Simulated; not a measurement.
The system is Ga2O3.

```
Ga O
1.0
     2.31792    1.25813    4.47427
    -2.55099    1.42870    4.54915
     0.03118   -3.00436    4.61371
Ga O
4 6
Direct
  0.35532 0.35765 0.35486
  0.14258 0.14427 0.14809
  0.64685 0.64193 0.64522
  0.85929 0.85231 0.85450
  0.55159 0.94818 0.25058
  0.24989 0.55250 0.94857
  0.94469 0.25449 0.54970
  0.44761 0.05485 0.74695
  0.74922 0.44350 0.05594
  0.05295 0.75033 0.44558
```

Base run:

```yaml
Program: an electronic-structure code
Functional: PBE
Potentials_or_basis: built-in PAW
Cutoff: 250 eV
Density_cutoff: 1000 eV
k_mesh: 7 × 7 × 6
Occupations: fermi-dirac, width 0.05 eV
Spin: no spin polarisation
```

Its results: band gap on the k mesh 2.46 eV, indirect (least direct gap 2.60 eV); pressure 16.7 GPa; largest force 1.678 eV/Å.

Question: The run is repeated on the same cell with these changes: functional from PBE to r2SCAN; cutoff from 250 eV to 500 eV (not typed: the program's choice for these potentials). What comes out?

Answer: Band gap on the k mesh 3.35 eV, indirect (least direct gap 3.54 eV); pressure 2.8 GPa; largest force 0.983 eV/Å.

r2SCAN gives the wider gap, since meta-GGAs in the generalised Kohn-Sham scheme recover part of the derivative discontinuity.

Caveats: odd divisions of the mesh miss points on the zone boundary, where band edges often lie, so the gap on the mesh can be too wide (some runs); so large a pressure means that the cell lies far from this level's equilibrium, or that cutoff or potentials fall short (some runs); the pressure holds a Pulay correction of +139.5 GPa for the finite cutoff (some runs); forces of over 1 eV/Å show positions far from the minimum, so gaps and moduli don't describe the material at rest (some runs); the cutoff lies under the one recommended for these potentials (some runs); the PAW data sets come from PBE, with cores solved anew for the run's functional, which leaves a small shift of forces and pressure (some runs).

A k mesh can miss the band edges.

Wall time of the runs with 10 atoms in the input: PBE single point, 24 s; r2SCAN band structure, 2.2 min. They ran on 4 threads of AMD EPYC 7571. Launch command: `dft run input.yaml --threads 4 --pin off --max-ram 11264MiB --backend cpu --events-out ev --progress --plain --runs-dir out`. The times give a sense of scale, and aren't a controlled comparison. The hosts were shared, so the times are rough. The program was a development build.
